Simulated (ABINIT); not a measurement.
CSO:

```xyz
3
Lattice="2.6007 -3.6279 0.0000 2.6007 3.6279 0.0000 -0.9310 0.0000 4.1416" Properties=species:S:1:pos:R:3 pbc="T T T"
S     0.6916    0.0000    4.1354
O     3.6703    0.0000    1.8075
C     2.7876    0.0000    1.0286
```

The cell comes from a database or a generator and needn't be the stable form of this composition.

Base run:

- Program: ABINIT 10.8.3 (patched build)
- Functional: LDA
- Potentials or basis: PseudoDojo NC SR LDA v0.4 stringent
- Cutoff: 1143 eV
- k mesh: 5 × 5 × 5
- Occupations: fermi-dirac, width 0.05 eV
- Spin: no spin polarisation

Its results: band gap on the k mesh 4.82 eV, indirect (least direct gap 4.90 eV); pressure -2.2 GPa; largest force 1.310 eV/Å.

Problem. The run is repeated on the same cell with these changes: functional from LDA to PBEsol; potentials or basis from PseudoDojo NC SR LDA v0.4 stringent to PseudoDojo NC SR PBEsol v0.4.1 standard; cutoff from 1143 eV to 1007 eV. What comes out?

Solution. Band gap on the k mesh 4.94 eV, indirect (least direct gap 5.01 eV); pressure -0.9 GPa; largest force 1.075 eV/Å.

Caveats: an odd mesh through Γ misses points on the zone boundary, where band edges often lie; forces of over 1 eV/Å show positions far from the minimum, so gaps and moduli don't describe the material at rest.

Wall-clock times with 3 atoms in the input: PBEsol single point, 1.8 min on one thread of Arm Neoverse V1; LDA single point, 3.3 min on one thread of Intel Xeon Platinum 8488C (Sapphire Rapids). Launch command: `abinit run.abi > log 2>&1`. This isn't a like-for-like benchmark. The hosts were shared, so the times are rough.
